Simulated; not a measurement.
GeSe: relaxation of cell and atoms with RPBE+D4

Crystal: GeSe.

```
Se Ge
1.0
     0.00000    2.80845    2.80845
     2.80845    0.00000    2.80845
     2.80845    2.80845    0.00000
Se Ge
1 1
Direct
  0.50000 0.50000 0.50000
  0.00000 0.00000 0.00000
```

Measurements of this composition are mostly on another form, of space group No. 62.

```
Program             : unnamed code
Task                : relaxation of cell and atoms
Functional          : RPBE
Dispersion          : D4
Potentials or basis : built-in PAW
Cutoff              : 420 eV (not typed: the program's choice for these potentials)
k mesh              : 8 × 8 × 8
Occupations         : fermi-dirac, width 0.05 eV
Spin                : no spin polarisation
```

* Relaxed volume: 21.33 Å³/atom
* Relaxed cell: a = 3.922 Å, b = 3.922 Å, c = 3.922 Å, α = 60.00°, β = 60.00°, γ = 60.00°
* Space group after relaxing (to 0.05 Å): Fm-3m (No. 225)
* Energy gained by relaxing: 4.5 meV/atom
* Ionic steps: 4
* Pressure after relaxing: 0.0 GPa
* Band gap on the k mesh: 0.25 eV, direct

Step by step:
```csv
step,energy change (eV),largest force (eV/Å),volume (Å³)
1,0.0000,0.0000,44.30
2,-0.0086,0.0000,42.97
3,-0.0091,0.0000,42.66
4,-0.0089,0.0000,42.66
```

Final structure:
```yaml
crystal:
  lattice:
    - [0.00000, 2.77319, 2.77319]
    - [2.77319, 0.00000, 2.77319]
    - [2.77319, 2.77319, 0.00000]
  atoms:
    - { symbol: Se, position: [0.50000, 0.50000, 0.50000] }
    - { symbol: Ge, position: [0.00000, 0.00000, 0.00000] }
```

Levels at points of the mesh, in eV from the valence-band top:
| k point | band 11 | band 12 | band 13 | band 14 | band 15 | band 16 | band 17 | band 18 | band 19 |
| --- | --- | --- | --- | --- | --- | --- | --- | --- | --- |
| (0.00, 0.00, 0.00) | -15.29 | -5.31 | -2.52 | -2.52 | -2.52 | 4.17 | 4.17 | 4.17 | 5.85 |
| (0.00, 0.00, -0.50) | -13.70 | -9.80 | -2.28 | -2.28 | 0.00 | 0.25 | 0.52 | 0.52 | 9.53 |
| (0.00, -0.50, -0.50) | -13.35 | -7.39 | -6.77 | -4.46 | -4.46 | 2.61 | 5.82 | 5.82 | 7.24 |

It took 4 s on 2 threads of Intel(R) Xeon(R) Platinum 8488C (Sapphire Rapids) (shared host), peak memory 0.41 GiB.

Caveat: the plane-wave basis is chosen anew once the cell has moved, so the energies of steps on either side of that aren't comparable; the PAW data sets come from PBE, with cores solved anew for the run's functional, which leaves a small shift of forces and pressure. A k mesh can miss the band edges.
